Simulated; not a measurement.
# Al (P6_3/mmc): further runs

The runs below take Al through relaxation of cell and atoms, with PBEsol.

Program: an electronic-structure code. These are calculated values, not measurements. Logs are shortened: lines on timing, memory, paths and dates and some standing lists are left out, and cuts for length are marked.

### 1 The crystal as given

Symmetry: P6_3/mmc, No. 194, hexagonal system. The conventional cell has a = 2.827 Å, b = 2.827 Å, c = 9.186 Å, α = 90.00°, β = 90.00°, γ = 120.00°. Al (site symmetry -6m2) is surrounded by 12 Al at 2.82 to 2.83 Å. Al (site symmetry -3m) is surrounded by 12 Al at 2.82 to 2.83 Å.

This isn't the form of Al at room conditions, which is fcc.

### 2 Relaxation of cell and atoms, PBEsol, target pressure 20 GPa, at which the enthalpy is minimised

input.yaml reads:

```yaml
crystal:
  lattice:
    - [2.8270770242, 0.0, 0.0]
    - [-1.4135385121, 2.4483205214, 0.0]
    - [0.0, 0.0, 9.18599307]
  atoms:
    - { symbol: Al, position: [0.6666666667, 0.3333333333, 0.75] }
    - { symbol: Al, position: [0.0, 0.0, 0.5] }
    - { symbol: Al, position: [0.3333333333, 0.6666666667, 0.25] }
    - { symbol: Al, position: [0.0, 0.0, 0.0] }
hamiltonian:
  xc: pbesol
  pseudopotentials: { kind: paw }
kpoints:
  mp_grid: { grid: [11, 11, 3] }
scf:
  occupations: { method: fermi_dirac, width: 0.05 }
output:
  forces: true
  stress: true
  eigenvalues: true
  write_density: true
  write_potential: true
  elf: true
  volumetric_format: npy
relax:
  f_tol: 0.01
  max_steps: 40
  cell: { stress_tol: 0.05, p_target: 20.0 }
```

Potentials or basis: built-in PAW.

Started as:

```sh
$ dft run input.yaml --threads 2 --pin off --max-ram 5632MiB --backend cpu --events-out ev --progress --plain --runs-dir out
```

What it wrote:

```text
Warning: RAYON_NUM_THREADS=2 ignored (pool sized by the plan → 2); use --threads N
Engine: dft, aarch64-unknown-linux-gnu
Pseudopotentials: kind: paw
Pseudopotential: Al, paw, valence charge 3, recommended cutoff 420 eV (normal), Al.paw
Functional definition: PBEsol
  exchange = pbesol_x
  correlation = pbesol_c
Crystal: 4 atoms, lattice volume = 63.582 Å³
Basis set: ecut = 420 eV, 1255 PW (Γ), exchange–correlation on 40×40×128 points (8 copies of the dense FFT grid, shifted against one another)
Bands: 10, of which v1, the nominal top of the filled ones, is band 6 counted from 1 (5 counted from 0)
Symmetry: 24 space group operations
Space group: P63/mmc (ITA 194), of the structure as read, at distance tolerance 4.0e-5 Å
k-points: 32 of 363
Non-local potential: Al, projectors of the file, l = 0: 2, l = 1: 2, l = 2: 1
PAW form: soft (Blöchl's): semilocal exchange-correlation on the pseudo side does not see the compensation charge
PAW frozen core: Al, regenerated for the run's functional, and the local potential with it (the file was generated under x = pbe(κ = 0.804, μ = 0.2195149727645171), c = pbe(β = 0.06672455060314922))
PAW one-centre angular grid: Al, 110 points (default); XC on 64 Gauss nodes
Initial density: superposition of atomic densities (neutral atoms: chi_scale 0, normalization atom), corrected by the library's trained network
Initial wavefunctions: pseudopotential atomic-orbital guess
Functional: x = pbesol(κ = 0.804, μ = 0.12345679012345678), c = pbesol(β = 0.046)
SCF iter   1: F=—  HF=-2098.175146 eV  |F-HF|=—  |Δ(HF+E_count)|=         —  Δρ=1.44e-3  dr2=1.49e-3  ethr=1.77e-3  ⟨swp⟩=7.8  Hψ=2845  notcnv=0
preconditioner: auto → none  [metal: Δε(μ)=0.037 eV  Ē_g=7.520 eV  σ=0.050 eV  W_gap=0.18  n_scr=6 (ndim 8)  ℏωp=16.1 eV  f_vac=0.000  D(μ)=1.72/eV (n_scr^D=6)  sad-step TF]
SCF iter   2: F=—  HF=-2098.175125 eV  |F-HF|=—  |Δ(HF+E_count)|=   2.10e-5  Δρ=8.34e-4  dr2=5.42e-4  ethr=1.24e-5  ⟨swp⟩=1.5  Hψ=616  notcnv=0
SCF iter   3: F=—  HF=-2098.174995 eV  |F-HF|=—  |Δ(HF+E_count)|=   1.30e-4  Δρ=1.42e-4  dr2=2.67e-5  ethr=4.52e-6  ⟨swp⟩=2.2  Hψ=467  notcnv=0
SCF iter   4: F=—  HF=-2098.174969 eV  |F-HF|=—  |Δ(HF+E_count)|=   2.65e-5  Δρ=6.30e-5  dr2=2.47e-6  ethr=2.23e-7  ⟨swp⟩=2.0  Hψ=443  notcnv=0
SCF iter   5: F=—  HF=-2098.174968 eV  |F-HF|=—  |Δ(HF+E_count)|=   5.48e-7  Δρ=2.31e-5  dr2=3.55e-7  ethr=2.06e-8  ⟨swp⟩=1.1  Hψ=325  notcnv=0
SCF iter   6: F=-2098.174968 eV  HF=-2098.174968 eV  |F-HF|=1.49e-9  |Δ(HF+E_count)|=   3.02e-8  Δρ=2.17e-6  dr2=3.47e-9  ethr=8.33e-10  ⟨swp⟩=8.1  Hψ=1805  notcnv=0
SCF 1 converged in 6 iterations: F = -2098.174968 eV  dr2 = 3.47e-9
relax step   1: F+E_penalty+E_count = -2098.17496814 eV  Δ(F+E_penalty+E_count) = +0.000e0 eV  max|allowed force component| = 3.701e-17 eV/Å  Δτ_max = 0.0000 Å  P = +1.952 GPa  Ω = 63.582 Å³  (6 SCF iters, dr2 threshold 1.00e-7 eV, accepted)
Crystal: 4 atoms, lattice volume = 54.947 Å³
Basis set: ecut = 420 eV, 1091 PW (Γ), exchange–correlation on 40×40×128 points (8 copies of the dense FFT grid, shifted against one another)
Initial density: handed on by an earlier stage of this run
Initial wavefunctions: those handed on with the density
iter 1 solved again at ethr=8.42e-5 eV; its pass at ethr=3.10e-3 eV (dr2=1.01e-2 eV) is discarded
SCF iter   1: F=—  HF=-2097.671309 eV  |F-HF|=—  |Δ(HF+E_count)|=         —  Δρ=4.50e-3  dr2=1.02e-2  ethr=8.42e-5  ⟨swp⟩=1.2  Hψ=3023  notcnv=0
preconditioner: auto → none  [insulator: Δε(μ)=0.120 eV  Ē_g=8.219 eV  σ=0.050 eV  W_gap=0.54  n_scr=4 (ndim 8)  ℏωp=17.4 eV  f_vac=0.000  D(μ)=1.24/eV (n_scr^D=4)  ε∞_Penn≈5.5]
SCF iter   2: F=—  HF=-2097.659672 eV  |F-HF|=—  |Δ(HF+E_count)|=   1.16e-2  Δρ=2.18e-3  dr2=2.36e-3  ethr=8.42e-5  ⟨swp⟩=1.0  Hψ=320  notcnv=0
SCF iter   3: F=—  HF=-2097.656096 eV  |F-HF|=—  |Δ(HF+E_count)|=   3.58e-3  Δρ=6.27e-5  dr2=5.13e-6  ethr=1.96e-5  ⟨swp⟩=1.8  Hψ=461  notcnv=0
SCF iter   4: F=—  HF=-2097.656157 eV  |F-HF|=—  |Δ(HF+E_count)|=   6.05e-5  Δρ=2.52e-5  dr2=1.08e-6  ethr=4.28e-8  ⟨swp⟩=2.1  Hψ=492  notcnv=0
iter 5 did not close the SCF: its close was put off for the readings that it lacked (scf_convergence_deferred on its scf_iter line)
SCF iter   5: F=-2097.656156 eV  HF=-2097.656156 eV  |F-HF|=5.80e-8  |Δ(HF+E_count)|=   2.39e-7  Δρ=7.30e-6  dr2=7.91e-8  ethr=8.98e-9  ⟨swp⟩=1.8  Hψ=444  notcnv=0
SCF iter   6: F=-2097.656156 eV  HF=-2097.656156 eV  |F-HF|=1.98e-9  |Δ(HF+E_count)|=   1.47e-8  Δρ=1.38e-6  dr2=2.73e-9  ethr=6.59e-10  ⟨swp⟩=5.3  Hψ=1708  notcnv=0
SCF 2 converged in 6 iterations: F = -2097.656156 eV  dr2 = 2.73e-9
relax step   2: F+E_penalty+E_count = -2097.65615648 eV  Δ(F+E_penalty+E_count) = +5.188e-1 eV  max|allowed force component| = 6.939e-18 eV/Å  Δτ_max = 0.0000 Å  P = +19.721 GPa  Ω = 54.947 Å³  energy of the carried Pulay correction = +3.897e-3 eV  (6 SCF iters, dr2 threshold 4.00e-7 eV, accepted)
Crystal: 4 atoms, lattice volume = 54.825 Å³
[... 50 lines left out ...]
iter 5 did not close the SCF: its close was put off for the readings that it lacked (scf_convergence_deferred on its scf_iter line)
SCF iter   5: F=-2097.640483 eV  HF=-2097.640483 eV  |F-HF|=1.23e-11  |Δ(HF+E_count)|=  3.05e-11  Δρ=3.36e-7  dr2=5.13e-11  ethr=1.52e-12  ⟨swp⟩=1.3  Hψ=370  notcnv=0
SCF iter   6: F=-2097.640483 eV  HF=-2097.640483 eV  |F-HF|=4.55e-13  |Δ(HF+E_count)|=  8.64e-12  Δρ=5.35e-8  dr2=1.44e-12  ethr=1.00e-12  ⟨swp⟩=3.7  Hψ=1271  notcnv=0
SCF 6 converged in 6 iterations: F = -2097.640483 eV  dr2 = 1.44e-12
relax step   6: F+E_penalty+E_count = -2097.64048320 eV  Δ(F+E_penalty+E_count) = +3.516e-3 eV  max|allowed force component| = 1.156e-18 eV/Å  Δτ_max = 0.0000 Å  P = +19.999 GPa  Ω = 54.829 Å³  energy of the carried Pulay correction = +1.162e-5 eV  (6 SCF iters, accepted)
iter 1 solved again at ethr=4.87e-8 eV; its pass at ethr=3.10e-3 eV (dr2=5.84e-6 eV) is discarded
SCF iter   1: F=—  HF=-2097.640585 eV  |F-HF|=—  |Δ(HF+E_count)|=         —  Δρ=2.96e-6  dr2=3.25e-9  ethr=4.87e-8  ⟨swp⟩=3.1  Hψ=3841  notcnv=0
SCF iter   2: F=—  HF=-2097.640460 eV  |F-HF|=—  |Δ(HF+E_count)|=   1.25e-4  Δρ=1.76e-6  dr2=1.21e-9  ethr=2.71e-11  ⟨swp⟩=2.9  Hψ=659  notcnv=0
SCF iter   3: F=—  HF=-2097.640460 eV  |F-HF|=—  |Δ(HF+E_count)|=  1.25e-10  Δρ=1.18e-6  dr2=4.82e-10  ethr=1.01e-11  ⟨swp⟩=1.0  Hψ=320  notcnv=0
iter 4 did not close the SCF: its close was put off for the readings that it lacked (scf_convergence_deferred on its scf_iter line)
SCF iter   4: F=-2097.640460 eV  HF=-2097.640460 eV  |F-HF|=5.00e-12  |Δ(HF+E_count)|=  3.68e-11  Δρ=1.40e-7  dr2=1.05e-11  ethr=4.01e-12  ⟨swp⟩=1.8  Hψ=449  notcnv=0
iter 5 did not close the SCF: its close was put off for the readings that it lacked (scf_convergence_deferred on its scf_iter line)
SCF iter   5: F=-2097.640460 eV  HF=-2097.640460 eV  |F-HF|=2.27e-12  |Δ(HF+E_count)|=    0.00e0  Δρ=1.47e-7  dr2=1.02e-11  ethr=1.00e-12  ⟨swp⟩=1.0  Hψ=320  notcnv=0
iter 6 did not close the SCF: its close was put off for the readings that it lacked (scf_convergence_deferred on its scf_iter line)
SCF iter   6: F=-2097.640460 eV  HF=-2097.640460 eV  |F-HF|=4.55e-13  |Δ(HF+E_count)|=  2.73e-12  Δρ=8.24e-8  dr2=2.89e-12  ethr=1.00e-12  ⟨swp⟩=1.0  Hψ=321  notcnv=0
iter 7 did not close the SCF: its close was put off for the readings that it lacked (scf_convergence_deferred on its scf_iter line)
SCF iter   7: F=-2097.640460 eV  HF=-2097.640460 eV  |F-HF|=4.55e-13  |Δ(HF+E_count)|=  9.09e-13  Δρ=4.20e-8  dr2=7.23e-13  ethr=1.00e-12  ⟨swp⟩=1.0  Hψ=320  notcnv=0
SCF iter   8: F=-2097.640460 eV  HF=-2097.640460 eV  |F-HF|=4.55e-13  |Δ(HF+E_count)|=  4.55e-13  Δρ=2.34e-8  dr2=2.25e-13  ethr=1.00e-12  ⟨swp⟩=2.3  Hψ=1043  notcnv=0
SCF 7 converged in 8 iterations: F = -2097.640460 eV  dr2 = 2.25e-13
relax step   7: F+E_penalty+E_count = -2097.64045971 eV  Δ(F+E_penalty+E_count) = +2.349e-5 eV  max|allowed force component| = 3.469e-18 eV/Å  Δτ_max = 0.0000 Å  P = +19.999 GPa  Ω = 54.829 Å³  stress off target by 4.65e-3 GPa  SCF on the basis re-selected at this cell (its energy is not comparable with the rows above)  (8 SCF iters)
basis re-selected at this cell: Δ(F+E_penalty+E_count) = +2.349e-5 eV, ΔP = -0.000 GPa vs the last step (what re-selecting the basis moved, of the pressure what is left beyond the Pulay correction that the steps carried, after the strain that the cell walked since its last selection, with what the two solves' SCF thresholds leave and, on support functions, any second-order correction that the steps lacked; it is no measure of the basis error at this ecutwfc). This SCF's stress stands 4.65e-3 GPa from its target on what of the cell is left free (relax.cell.stress_tol is 5.00e-2 GPa) and its largest allowed force component is 3.47e-18 eV/Å (relax.f_tol is 1.00e-2 eV/Å): within both
SCF converged after 8 iterations
Free energy (F): -2097.640460 eV
Harris-Foulkes:  -2097.640460 eV  (|F-HF|=4.55e-13)
Internal energy: -2097.630190 eV  (E = F + TS)
E sigma→0 (E₀):  -2097.635325 eV
Entropy (-TS):   -0.010269 eV (-2.567 meV/atom)
Fermi energy:    10.017717 eV
--- Per-component energies (eV) ---
  E_band       = 59.872266
  E_kinetic    = 103.632128
  E_local      = 50.309068  (includes V_loc(G=0)·N_el)
  E_nonlocal   = 43.752762
  E_hartree    = 0.639532
  E_xc         = -162.844256
  E_vxc        = -123.266656  (∫ρ·V_xc dr)
  E_paw        = -1820.392668  (= ΣΔE_a)
  E_vpaw       = -15.834090  (= ΣTr[D̂ρ^β])
  E_aug_tail   = -0.000011  (compensation charges beyond the density's cutoff)
  E_ewald      = -312.803302
  E_core_change = 0.076556  (= ΣΔE_core)
  E_smearing   = -0.010269  (= −TS)
  E_closure    = 0.000000  (closes the sum)
  Σ components = -2097.640460   (vs F -2097.640460, Δ=0.00e0)
--- Forces (eV/Å), atoms counted from 1 ---
  atom   1  Al     0.00000000     0.00000000     0.00000000
  atom   2  Al     0.00000000    -0.00000000     0.00000000
  atom   3  Al     0.00000000    -0.00000000     0.00000000
  atom   4  Al    -0.00000000    -0.00000000     0.00000000
  max |Σ_I F_I| component: 1.73e-18 eV/Å
--- Stress (GPa, compression-positive) ---
       20.000187      -0.000000       0.000000
        0.000000      20.000187       0.000000
        0.000000       0.000000      19.995350
  P = ⅓ Tr σ = 19.9986 GPa (199.986 kbar)
--- Band table (eV; the first three rows and the last of 32) ---
  k-point 0: bands = ["-2.5119", "-0.6251", "-0.6210", "4.5686", "5.2260", "13.6380", "13.6510", "22.0172", "22.0172", "22.1151"]
  k-point 1: bands = ["-2.3004", "-1.6685", "0.8247", "2.6560", "7.4990", "10.4096", "17.1481", "20.7471", "22.1410", "22.1410"]
  k-point 2: bands = ["-2.2856", "-0.4026", "-0.3986", "4.7747", "5.4424", "13.8006", "13.8253", "18.7888", "20.1334", "20.2506"]
  k-point 31: bands = ["5.7103", "5.7285", "6.2910", "6.2946", "7.9310", "8.0981", "8.7441", "9.3883", "10.4878", "10.9582"]
--- Relaxed structure (5 steps of the walk, 5 accepted, 2 SCFs on fresh bases) ---
  F+E_penalty+E_count = -2097.64045971 eV   max|allowed force component| = 3.469e-18 eV/Å   (the final SCF, on the basis selected at the relaxed cell)
  cell:  # Å, volume = 54.8286 Å³
    - [2.6810721703533096, 0.0, 0.0]
    - [-1.3405360851766548, 2.321876608905446, 0.0]
    - [0.0, 0.0, 8.80764642430806]
  atoms:
    - { symbol: Al, position: [0.6666666666666667, 0.3333333333333333, 0.7499999999999998] }
    - { symbol: Al, position: [-8.878157454118336e-33, 4.317903818542204e-36, 0.49999999999999994] }
    - { symbol: Al, position: [0.3333333333333333, 0.6666666666666667, 0.24999999999999997] }
    - { symbol: Al, position: [-8.438706793843492e-33, 4.500126401484745e-34, -2.8664373310287332e-37] }
```

Wall time 5.6 s (2 threads of Arm Neoverse V1, shared host); peak memory 0.32 GiB.

Results:

```yaml
Free_energy: -2097.6405 eV
Relaxed_volume: 13.71 Å³/atom
Relaxed_cell: a = 2.681 Å, b = 2.681 Å, c = 8.808 Å, α = 90.00°, β = 90.00°, γ = 120.00°
Space_group_after_relaxing_to_0.05_Å: P6_3/mmc (No. 194)
Energy_change_on_relaxing_the_enthalpy_is_what_falls: +133.6 meV/atom
Ionic_steps: 7
Pressure_after_relaxing: 20.0 GPa
Band_gap_on_the_k_mesh: none (metal or under the smearing width)
```

The path:
```tsv
step	energy change (eV)	largest force (eV/Å)	volume (Å³)
1	0.0000	0.0000	63.58
2	0.5188	0.0000	54.95
3	0.5336	0.0000	54.82
4	0.5296	0.0000	54.86
5	0.5310	0.0000	54.86
6	0.5345	0.0000	54.83
7	0.5345	0.0000	54.83
```

Final structure:
```cif
data_structure
_symmetry_space_group_name_H-M 'P 1'
_symmetry_Int_Tables_number 1
_cell_length_a 2.6811
_cell_length_b 2.6811
_cell_length_c 8.8076
_cell_angle_alpha 90.000
_cell_angle_beta 90.000
_cell_angle_gamma 120.000
_cell_volume 54.83
loop_
_atom_site_label
_atom_site_type_symbol
_atom_site_fract_x
_atom_site_fract_y
_atom_site_fract_z
_atom_site_occupancy
Al1 Al 0.66667 0.33333 0.75000 1
Al2 Al 0.00000 0.00000 0.50000 1
Al3 Al 0.33333 0.66667 0.25000 1
Al4 Al 0.00000 0.00000 0.00000 1
```

Levels at points of the mesh, in eV from the Fermi level:
| k point | band 2 | band 3 | band 4 | band 5 | band 6 | band 7 | band 8 | band 9 |
| --- | --- | --- | --- | --- | --- | --- | --- | --- |
| (0.00, 0.00, 0.00) | -10.64 | -10.64 | -5.45 | -4.79 | 3.62 | 3.63 | 12.00 | 12.00 |

Caveat: the plane-wave basis is chosen anew once the cell has moved, so the energies of steps on either side of that aren't comparable; the PAW data sets come from PBE, with cores solved anew for the run's functional, which leaves a small shift of forces and pressure.

### 3 Relaxation of cell and atoms, PBEsol, target pressure 30 GPa, at which the enthalpy is minimised

Changes to input.yaml since step 2:

```diff
@@ -21,6 +21,2 @@
   eigenvalues: true
-  write_density: true
-  write_potential: true
-  elf: true
-  volumetric_format: npy
 relax:
@@ -28,2 +24,2 @@
   max_steps: 40
-  cell: { stress_tol: 0.05, p_target: 20.0 }
+  cell: { stress_tol: 0.05, p_target: 30.0 }
```

Potentials or basis: built-in PAW.

Started as:

```sh
$ dft run input.yaml --threads 2 --pin off --max-ram 5632MiB --backend cpu --events-out ev --progress --plain --runs-dir out
```

Wall time 6.8 s (2 threads of Arm Neoverse V1, shared host); peak memory 0.31 GiB.

It converged, with:

* Free energy: -2097.1776 eV
* Relaxed volume: 12.96 Å³/atom
* Relaxed cell: a = 2.632 Å, b = 2.632 Å, c = 8.638 Å, α = 90.00°, β = 90.00°, γ = 120.00°
* Space group after relaxing (to 0.05 Å): P6_3/mmc (No. 194)
* Energy change on relaxing (the enthalpy is what falls): +249.3 meV/atom
* Ionic steps: 9
* Pressure after relaxing: 30.0 GPa
* Band gap on the k mesh: none (metal or under the smearing width)

The path:
```csv
step,energy change (eV),largest force (eV/Å),volume (Å³)
1,0.0000,0.0000,63.58
2,0.5170,0.0000,54.97
3,1.1757,0.0000,50.93
4,0.9789,0.0000,51.93
5,0.9903,0.0000,51.87
6,0.9918,0.0000,51.86
7,0.9931,0.0000,51.86
8,0.9974,0.0000,51.84
9,0.9974,0.0000,51.84
```

Final structure:
```
CELL_PARAMETERS angstrom
2.63240 0.00000 0.00000
-1.31620 2.27973 0.00000
0.00000 0.00000 8.63764
ATOMIC_POSITIONS crystal
Al 0.66667 0.33333 0.75000
Al 0.00000 0.00000 0.50000
Al 0.33333 0.66667 0.25000
Al 0.00000 0.00000 0.00000
```

Levels at points of the mesh, in eV from the Fermi level:
| k point | band 2 | band 3 | band 4 | band 5 | band 6 | band 7 | band 8 | band 9 |
| --- | --- | --- | --- | --- | --- | --- | --- | --- |
| (0.00, 0.00, 0.00) | -10.99 | -10.99 | -5.68 | -4.86 | 3.76 | 3.78 | 12.33 | 12.33 |

Caveat: the volume moved by over 15 %; the plane-wave basis is chosen anew once the cell has moved, so the energies of steps on either side of that aren't comparable; the PAW data sets come from PBE, with cores solved anew for the run's functional, which leaves a small shift of forces and pressure.
